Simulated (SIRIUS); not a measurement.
Here is a SIRIUS 7.10.0 calculation.

Contents of sirius.json:

```json
{
  "control": {
    "processing_unit": "cpu",
    "verbosity": 2,
    "num_bands_to_print": 49,
    "print_forces": true,
    "print_stress": true
  },
  "parameters": {
    "electronic_structure_method": "pseudopotential",
    "xc_functionals": ["XC_GGA_X_PBE_SOL", "XC_GGA_C_PBE_SOL"],
    "gk_cutoff": 10.1,
    "pw_cutoff": 20.2,
    "ngridk": [7, 7, 4],
    "shiftk": [0, 0, 0],
    "smearing": "fermi_dirac",
    "smearing_width": 0.0018374661,
    "num_bands": 49,
    "num_mag_dims": 0,
    "num_dft_iter": 100,
    "energy_tol": 1e-08,
    "density_tol": 1e-06
  },
  "iterative_solver": {
    "type": "davidson",
    "min_tolerance": 1e-09,
    "tolerance_scale": [0.1, 0.25]
  },
  "mixer": {
    "type": "anderson",
    "beta": 0.7,
    "max_history": 8
  },
  "settings": {
    "tol_ne": 1e-10,
    "pseudo_grid_cutoff": 6.5
  },
  "unit_cell": {
    "lattice_vectors": [
      [8.755605983662, 0.0, 0.0],
      [-4.377802991831, 7.58257720727, 0.0],
      [0.0, 0.0, 14.366514701242]
    ],
    "atom_coordinate_units": "lattice",
    "atom_types": ["Te", "Cd"],
    "atom_files": {
      "Cd": "Cd.json",
      "Te": "Te.json"
    },
    "atoms": {
      "Te": [
        [0.6666666667, 0.3333333333, 0.87463544],
        [0.3333333333, 0.6666666667, 0.37463544]
      ],
      "Cd": [
        [0.6666666667, 0.3333333333, 0.50036456],
        [0.3333333333, 0.6666666667, 0.00036456]
      ]
    }
  }
}
```

Potentials or basis: PseudoDojo 0.4.1 PBEsol standard (scalar relativistic).

The run is started by

```sh
$ upf_to_json Cd.upf
$ upf_to_json Te.upf
$ OMP_NUM_THREADS=1 sirius.scf --input=sirius.json --output=out.json --task=0
```

Task: Predict the pressure.

Result: -1.2 GPa.

Task: Estimate the largest force.

Result: 0.005 eV/Å.

Task: What does it give for the band gap on the k mesh?

Result: 0.58 eV.

Forces on the atoms (eV/Å):
```
Te   0.000  0.000  0.005
Te   0.000  0.000  0.005
Cd   0.000  0.000 -0.005
Cd   0.000  0.000 -0.005
```

Caveat: spin-orbit coupling is left out, which moves the levels of the heavy elements; an odd mesh through Γ misses points on the zone boundary, where band edges often lie. Expect the measured gap to be larger: semilocal functionals such as PBEsol lack the derivative discontinuity.

Cost: the PBEsol single point behind this (4 atoms in its input) needed 17 min of wall time on one thread of Arm Neoverse N1. The host was shared with other jobs.
